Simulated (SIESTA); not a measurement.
The system is BiBrO.

```
Bi Br O
1.0
     3.91600    0.00000    0.00000
     0.00000    3.91600    0.00000
     0.00000    0.00000    8.07700
Bi Br O
2 2 2
Cartesian
  1.9580 0.0000 6.8331
  0.0000 1.9580 1.2439
  1.9580 0.0000 2.8027
  0.0000 1.9580 5.2743
  1.9580 1.9580 0.0000
  0.0000 0.0000 0.0000
```

Base run:

| Item | Value |
| --- | --- |
| Program | SIESTA 5.4.2 |
| Functional | BLYP |
| Potentials or basis | PseudoDojo 0.4 standard (PBE files) |
| Basis | DZP (energy shift 0.003 Ry; two zetas on semicore shells) |
| Grid cutoff | 800 Ry |
| Energy shift | 0.003 Ry |
| k mesh | 7 × 7 × 4 |
| Occupations | fermi-dirac, width 0.05 eV |
| Spin | no spin polarisation |

Its results: band gap on the k mesh 2.14 eV, indirect (least direct gap 2.28 eV); pressure 10.9 GPa; largest force 1.203 eV/Å.

The run is repeated on the same cell with these changes: functional from BLYP to vdW-DF-cx. What comes out?

Band gap on the k mesh 2.03 eV, indirect (least direct gap 2.20 eV); pressure 3.3 GPa; largest force 0.807 eV/Å.

Caveats: the potentials were made for another functional, which shifts forces and pressure; spin-orbit coupling is left out, which as a rule narrows the gap of such compounds by several tenths of an eV; the basis of atomic orbitals isn't converged, which shifts pressures, moduli and gaps.

Wall-clock times with 6 atoms in the input: BLYP band structure, 4.5 min; vdW-DF-cx band structure, 9.5 min. They ran on one thread of Intel Xeon at 2.5 GHz (Skylake/Cascade Lake). Launch command of the longer: `siesta < BiBrO.fdf > BiBrO.out 2>&1`. The times give a sense of scale, and aren't a controlled comparison. The hosts were shared with other jobs, which can slow a run.
